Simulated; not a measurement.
# Sb: the effect of functional

The system is Sb.

```xyz
2
Lattice="3.1224 0.0000 0.0000 0.0000 4.3475 0.0000 -0.0389 0.0000 4.4059" Properties=species:S:1:pos:R:3 pbc="T T T"
Sb    0.0262    1.0869    1.0625
Sb    3.0573    3.2606    3.3433
```

This isn't the form of Sb at room conditions, which is rhombohedral.

Alike in all runs:

| Quantity | Value |
| --- | --- |
| Program | unnamed code |
| Task | band structure |
| Potentials or basis | all-electron LAPW, scalar-relativistic |
| Basis error allowed | 0.001 eV/atom |
| k mesh | 9 × 6 × 6 |
| Occupations | fermi-dirac, width 0.05 eV |
| Spin | no spin polarisation |

```csv
functional,cutoff,pressure (GPa),largest force (eV/Å)
PBEsol,205 eV (chosen from the basis error),-2.2,0.05
LDA,205 eV (chosen from the basis error),?,?
r2SCAN,204 eV (chosen from the basis error),-0.8,0.05
```

Task: What does the run with functional LDA give?

Result: Pressure -3.3 GPa; largest force 0.04 eV/Å.

Wall-clock times with 2 atoms in the input: PBEsol band structure, 32 s; LDA band structure, 35 s; r2SCAN band structure, 41 s. They ran on one thread of Arm Neoverse V2. Each time covers all that its run computed. The hosts were shared, and the program was a development build.
